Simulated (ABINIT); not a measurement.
Here is an ABINIT 10.8.3 (patched build) calculation.

run.abi

```
pp_dirpath "./"
pseudos "Hg.upf, S.upf"

acell 4.1377767515 4.1377767515 4.1377767515 Angstrom
rprim
     0.0000000000     0.7071067812     0.7071067812
     0.7071067812     0.0000000000     0.7071067812
     0.7071067812     0.7071067812     0.0000000000
ntypat 2
znucl 80 16
natom 2
typat 1 2
xred
     0.0000000000     0.0000000000     0.0000000000
     0.7500000000     0.7500000000     0.7500000000

ecut 789.130201 eV

kptopt 1
ngkpt 6 6 6
nshiftk 1
shiftk 0.0 0.0 0.0

ixc -116133

nband 17
occopt 3
tsmear 0.00183747

nstep 100
tolvrs 1.0e-10

iomode 3
prtwf 0
prtden 0
prteig 0
prtebands 0
enunit 2
```

Potentials or basis: PseudoDojo NC SR PBEsol v0.4.1 standard.

Run with:

```bash
$ abinit run.abi > log 2>&1
```

**Question.** Predict the pressure.

**Answer.** 0.4 GPa.

**Question.** Estimate the band gap on the k mesh.

**Answer.** None (metal or under the smearing width).

The run has no spin-orbit coupling, so splittings on Hg are missing.

The PBEsol single point behind this (2 atoms in its input) needed 18 s of wall time on one thread of Intel Xeon Platinum 8488C (Sapphire Rapids). The host was shared with other jobs, which can slow a run.
